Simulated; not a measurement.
# Two inputs for SnCl2 with a Cl vacancy

Cell: a supercell of SnCl2 (space group Pnma) built from a structure deposited in the COD, with all atoms left at the host's positions.

```cif
data_Sn8Cl15
_symmetry_space_group_name_H-M 'Pm'
_symmetry_Int_Tables_number 6
_cell_length_a 7.7930
_cell_length_b 8.8600
_cell_length_c 9.2070
_cell_angle_alpha 90.000
_cell_angle_beta 90.000
_cell_angle_gamma 90.000
loop_
_atom_site_label
_atom_site_type_symbol
_atom_site_symmetry_multiplicity
_atom_site_Wyckoff_symbol
_atom_site_fract_x
_atom_site_fract_y
_atom_site_fract_z
Sn1 Sn 1 a 0.2310 0.0000 0.9260
Sn2 Sn 1 b 0.2310 0.5000 0.9260
Sn3 Sn 2 c 0.7690 0.2500 0.0740
Sn5 Sn 1 a 0.7310 0.0000 0.5740
Sn6 Sn 1 b 0.7310 0.5000 0.5740
Sn7 Sn 2 c 0.2690 0.2500 0.4260
Cl9 Cl 1 a 0.0220 0.0000 0.1550
Cl10 Cl 1 b 0.0220 0.5000 0.1550
Cl11 Cl 2 c 0.9780 0.2500 0.8450
Cl13 Cl 1 a 0.5220 0.0000 0.3450
Cl14 Cl 1 b 0.5220 0.5000 0.3450
Cl15 Cl 2 c 0.4780 0.2500 0.6550
Cl17 Cl 1 b 0.6440 0.5000 0.9250
Cl18 Cl 2 c 0.3560 0.2500 0.0750
Cl20 Cl 1 a 0.1440 0.0000 0.5750
Cl21 Cl 1 b 0.1440 0.5000 0.5750
Cl22 Cl 2 c 0.8560 0.2500 0.4250
```

One atom of each set is listed.

Reference run. All values are calculated (DFT, PBE, plane waves and PAW, scalar-relativistic, 420 eV cutoff, Γ-centred 3×2×2 k-points, Fermi–Dirac smearing 0.01 eV, cell charge +1), not measured.

Task: The input is changed as follows: `scf.convergence.dr2_threshold`: not typed → 1e-06; `scf.mixing.preconditioner`: not typed → local_kerker. What happens to V_zz (10²¹ V/m²) and η?

Result: 

| site | V_zz reference | η reference | V_zz changed | η changed |
| --- | --- | --- | --- | --- |
| Sn1 | -7.52 | 0.97 | -7.52 | 0.97 |
| Sn2 | -6.06 | 0.92 | -6.06 | 0.92 |
| Sn3 | 13.48 | 0.72 | 13.48 | 0.72 |
| Sn5 | -7.82 | 0.71 | -7.82 | 0.71 |
| Sn6 | -7.09 | 0.78 | -7.08 | 0.78 |
| Sn7 | -6.40 | 0.93 | -6.40 | 0.93 |
| Cl9 | 5.71 | 0.11 | 5.71 | 0.11 |
| Cl13 | 6.97 | 0.07 | 6.97 | 0.07 |
| Cl15 | 6.06 | 0.11 | 6.06 | 0.11 |
| Cl18 | -5.88 | 0.84 | -5.88 | 0.84 |
| Cl20 | -6.48 | 0.51 | -6.48 | 0.51 |
| Cl22 | -6.67 | 0.49 | -6.67 | 0.49 |

No V_zz moves by more than 0.01. The table leaves out 5 of the 17 sites, with |V_zz| up to 8.31; their tensors move by 0.01 at most along any direction. The statements above cover all sites. SCF iterations: 9 and 7. New warnings: force scf threshold loose, stress scf threshold loose.

On the reference run: The defect repeats with the cell of 23 atoms, so it feels its images: sites between two images don't show the values beside a lone defect, and zeros or small values of η there can come from the images' arrangement. Cl and Sn carry a gradient in the pure host already, so the values there aren't the defect's effect alone. A uniform background compensates the cell's charge. Without spin–orbit coupling (the program notes it for Sn) the gradients can shift by some per cent, and by up to a factor of two, as the program warns. The neighbours have not yet relaxed around the defect (largest force 0.70 eV/Å), so a real crystal will differ.

Time and hardware: of two timed runs behind this (inputs of 23 atoms), the shorter took 26 s of wall time and the longer 29 s, on one thread of AMD EPYC 9R45 (Zen 5). Launch command: `dft run input.yaml --threads 1 --pin off --max-ram 3072MiB --backend cpu --events-out ev --progress --plain --runs-dir out`. The machines were shared, so the times are rough. The program was a development build.
